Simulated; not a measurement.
ZrS: an elastic run with strain amplitude 0.0002

Theory: DFT PBEsol, scalar-relativistic, plane waves, PAW.

Launched with:
```bash
dft run input.yaml --threads 1 --pin off --max-ram 3072MiB --backend cpu --events-out ev --progress --plain --runs-dir out
```

Input (bare energies are in eV):
```yaml
crystal:
  lattice:
    - [0.0, 2.5845856151, 2.5845856151]
    - [2.5845856151, 0.0, 2.5845856151]
    - [2.5845856151, 2.5845856151, 0.0]
  atoms:
    - { symbol: Zr, position: [0.0, 0.0, 0.0] }
    - { symbol: S, position: [0.5, 0.5, 0.5] }
basis:
  ecutwfc: 420
kpoints:
  mp_grid: { grid: [14, 14, 14] }
hamiltonian:
  xc: pbesol
scf:
  occupations: { method: fermi_dirac, width: 0.15 }
output:
  forces: true
  stress: true
  eigenvalues: true
elastic:
  mode: relaxed_ion
  stencil: two_point
  amplitude: 0.0002
```

From the output:
```
--- Elastic constants: 2 strain directions × 2 members + reference (group order 48) ---
  dense FFT box of the reference and of every strained cell: 25×25×25
  strains applied: 11, 23; error gains: componentwise 1.00 (the most a stress slope's error grows in a printed constant), spectral 1.73 (1 for all six strains in a standard setting)
  C = ∂σ_k/∂η_j (tension-positive GPa; Voigt order 11 22 33 23 13 12):
       347.763     46.099     46.099      0.000      0.000      0.000
        46.099    347.763     46.099      0.000     -0.000      0.000
        46.099     46.099    347.763      0.000      0.000     -0.000
        -0.000      0.000      0.000     25.498      0.000     -0.000
        -0.000      0.000     -0.000     -0.000     25.498     -0.000
         0.000     -0.000      0.000     -0.000      0.000     25.498
  reference stress σ⁰ (GPa):      0.000      0.000      0.000      0.000     -0.000     -0.000
  C* (energy form; C + prestress term) asymmetry max|C*_kj − C*_jk| = 2.132e-14 GPa — a small one proves nothing (zero by symmetry where the batch's group is 432, −43m or m−3m); a large one is finite-difference/SCF noise where every solve ...
  moduli (Voigt/Reuss/Hill, GPa): K = 146.65/146.65/146.65   G = 75.63/38.19/56.91   E = 151.18   ν = 0.328
  mechanically stable: yes (min eigenvalue of sym C = 25.50 GPa)
  strain η (Voigt 11):  stress-route row diagonal C_11 = 347.76 GPa, energy-path curvature d²(F+E_count+ΔE)/dδ²/Ω₀ = 348.28 GPa
         δ    σ_11 (GPa) F (eV) n_scf n_hpsi n_pw
    -2.000e-4      -0.0693       -5016.6509173       6   56363    692   relax 0 steps, max|allowed force component| 9.86e-31 eV/Å
     2.000e-4       0.0698       -5016.6509176       5   48317    692   relax 0 steps, max|allowed force component| 7.15e-31 eV/Å
  strain η (Voigt 23):  stress-route row diagonal C_44 = 25.50 GPa, energy-path curvature d²(F+E_count+ΔE)/dδ²/Ω₀ = 25.64 GPa
         δ    σ_23 (GPa) F (eV) n_scf n_hpsi n_pw
    -2.000e-4      -0.0051       -5016.6509186       6   97333    692   relax 0 steps, max|allowed force component| 3.55e-30 eV/Å
     2.000e-4       0.0051       -5016.6509186       5   82933    692   relax 0 steps, max|allowed force component| 2.27e-30 eV/Å
```

The run took 25 s on 1 thread of AMD EPYC 7R13 Processor (Zen 3), with other jobs on the host, peak memory 0.53 GiB.

Beside the reference run (Settings: 420 eV plane-wave cutoff, Γ-centred 14×14×14 mesh, Fermi-Dirac smearing of 0.15 eV. No spin polarisation.), the elastic coefficients (GPa; two-point stencil, strain 0.002 and ions relaxed unless stated):
```tsv
setting	C11	C12	C44
reference run	347.8	46.1	25.5
strain amplitude 0.0002	347.8	46.1	25.5
```

In a metal, frequencies and elastic constants depend on the k mesh and the smearing, soft modes and shear constants most. A semilocal functional can close a gap that the real compound has.